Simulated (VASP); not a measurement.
# YAu in VASP: convergence with k mesh

Input of the first run (k mesh 2 × 2 × 2); the others differ in this setting and in those tied to it:

Contents of INCAR:

```
  PREC = Accurate
  ENCUT = 520
  EDIFF = 1E-6
  ISMEAR = 1
  SIGMA = 0.1
  LREAL = False
  LASPH = True
  NELM = 60
  ALGO = Fast
  ISIF = 2
  LWAVE = False
  LCHARG = False
  GGA = PE
  NBANDS = 18
```

KPOINTS

```
regular mesh
0
Gamma
  2 2 2
```

Contents of POSCAR:

```
YAu
1.0
    3.5590000000      0.0000000000      0.0000000000
    0.0000000000      3.5590000000      0.0000000000
    0.0000000000      0.0000000000      3.5590000000
Au Y
1 1
Direct
    0.0000000000      0.0000000000      0.0000000000
    0.5000000000      0.5000000000      0.5000000000
```

Potentials or basis: VASP PAW PBE potentials, release 64 (Au, Y_sv).

Run with:

```sh
$ cat potpaw_PBE.64/Au/POTCAR potpaw_PBE.64/Y_sv/POTCAR > POTCAR
$ mpirun -np 1 vasp_std > vasp.out
```

Hardware: 1 thread of Intel(R) Xeon(R) Platinum 8259CL CPU @ 2.50GHz (Skylake/Cascade Lake), with other jobs on the host.

| k mesh | energy less the tightest run, at zero smearing (meV/atom) | pressure (GPa) | SCF cycles | CPU time (s) | peak memory (GiB) |
| --- | --- | --- | --- | --- | --- |
| 2 × 2 × 2 | 69.71 | 1.63 | 16 | 15 | 0.16 |
| 3 × 3 × 3 | 222.45 | 4.52 | 20 | 17 | 0.15 |
| 4 × 4 × 4 | 27.66 | 2.30 | 16 | 18 | 0.17 |
| 6 × 6 × 6 | 2.74 | 3.65 | 17 | 26 | 0.17 |
| 7 × 7 × 7 | 21.06 | 3.49 | 16 | 31 | 0.17 |
| 9 × 9 × 9 | 3.07 | 3.44 | 18 | 48 | 0.18 |
| 10 × 10 × 10 | 2.49 | 3.61 | 17 | 62 | 0.2 |
| 12 × 12 × 12 | 0.00 | 3.37 | 17 | 95 | 0.22 |

Not settled before the last step: the energy (to 1 meV/atom), the pressure (to 0.1 GPa). Meshes of other sizes hit other points, so gaps and Fermi surfaces needn't settle smoothly. The tightest run that finished is the yardstick and may itself not be fully converged.

Spin-orbit coupling is left out, which matters for the levels of Au.
